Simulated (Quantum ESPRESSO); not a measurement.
## LiH: equation of state with LDA

LiH:

```
CELL_PARAMETERS angstrom
0.00000 2.03675 2.03675
2.03675 0.00000 2.03675
2.03675 2.03675 0.00000
ATOMIC_POSITIONS crystal
Li 0.00000 0.00000 0.00000
H 0.50000 0.50000 0.50000
```

| Item | Value |
| --- | --- |
| Program | Quantum ESPRESSO 7.5 |
| Task | equation of state |
| Functional | LDA |
| Potentials or basis | GBRV 1.5 LDA |
| Cutoff | 612 eV |
| Density cutoff | 4898 eV |
| k mesh | 11 × 11 × 11 |
| Occupations | fermi-dirac, width 0.05 eV |
| Spin | no spin polarisation |
| Form of the LDA correlation | PZ81 |
| Mixing beta | 0.5 |
| Most SCF iterations | 120 |
| SCF threshold | 4e-10 Ry |

```
Equilibrium volume : 7.49 Å³/atom (rough: see the caveat)
Bulk modulus       : 42 GPa (rough)
```

Energy against volume, from the lowest point:
```csv
volume (Å³/atom),energy (meV/atom)
7.942,0.00
8.111,2.69
8.280,6.06
8.449,10.05
8.618,14.59
8.787,19.64
8.956,25.15
```

All runs of the series together: 14 s on 2 threads of AMD EPYC 9R45 96-Core Processor (Zen 5) (shared host).

Caveat: the minimum lies near or beyond the end of the volumes run.
